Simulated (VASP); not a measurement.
Runs of VASP 6.6.1 on TePd. The structure is hexagonal, space group P6_3/mmc (No. 194). Conventional cell: a = 4.160 Å, b = 4.160 Å, c = 5.608 Å, α = 90.00°, β = 90.00°, γ = 120.00°. Te (site symmetry -6m2) is surrounded by 6 Pd at 2.78 Å. Pd (site symmetry -3m) is surrounded by 6 Te at 2.78 Å and 2 Pd at 2.80 Å. 

| task | level | potentials or basis | cell | cutoff (eV) | k mesh for the DOS | occupations for the DOS | pressure (GPa) |
| --- | --- | --- | --- | --- | --- | --- | --- |
| relaxation of cell and atoms | PBEsol | VASP PAW PBE potentials, release 64 (Te, Pd) | relaxed | 600 | - | - | 0.0 |
| band structure | LDA | VASP PAW LDA potentials, release 64 (Te, Pd) | as given | 520 | - | - | -2.5 |
| band structure | r2SCAN | VASP PAW PBE potentials, release 64 (Te, Pd) | as given | 520 | - | - | 4.0 |
| band structure | PBE | VASP PAW PBE potentials, release 64 (Te, Pd) | as given | 520 | - | - | (a) |

Alike in all rows: no spin polarisation; k mesh 12 × 12 × 7; smearing methfessel-paxton 0.1 eV.

Q: Fill in the values left out.

A: (a) 5.3.

Caveats: the PAW data sets were made with another functional, which shifts forces and pressure a little (some runs).

Wall-clock times with 4 atoms in the input: LDA band structure, 3.5 min; PBE band structure, 3.6 min; PBEsol cell relaxation, 4.7 min; r2SCAN band structure, 13 min. They ran on one MPI rank of Intel Xeon Platinum 8488C (Sapphire Rapids). Launch command: `mpirun -np 1 vasp_std > vasp.out`. This isn't a like-for-like benchmark. The hosts were shared, so the times are rough.
